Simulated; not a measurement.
A run of the program:

Contents of input.yaml:

```yaml
crystal:
  lattice:
    - [2.99455485, 0.0, 0.0]
    - [0.0, 2.99455485, 0.0]
    - [0.0, 0.0, 2.99455485]
  atoms:
    - { symbol: Ir, position: [0.5, 0.5, 0.5] }
    - { symbol: Al, position: [0.0, 0.0, 0.0] }
hamiltonian:
  xc: r2scanh
  pseudopotentials: { kind: paw }
kpoints:
  mp_grid: { grid: [5, 5, 5] }
scf:
  occupations: { method: fermi_dirac, width: 0.05 }
output:
  forces: true
  stress: true
  eigenvalues: true
```

Potentials or basis: built-in PAW.

Launch:

```console
$ dft run input.yaml --threads 2 --pin off --max-ram 5632MiB --backend cpu --events-out ev --progress --plain --runs-dir out
```

Hardware: 2 threads of Arm Neoverse V1 (shared host).

Q: Estimate the wall time of this run.

A: Run time: 10 s on 2 threads of Arm Neoverse V1 (shared host), peak memory 0.83 GiB. Counts: scf iterations 11, plane waves 691, k points 10, bands 14.
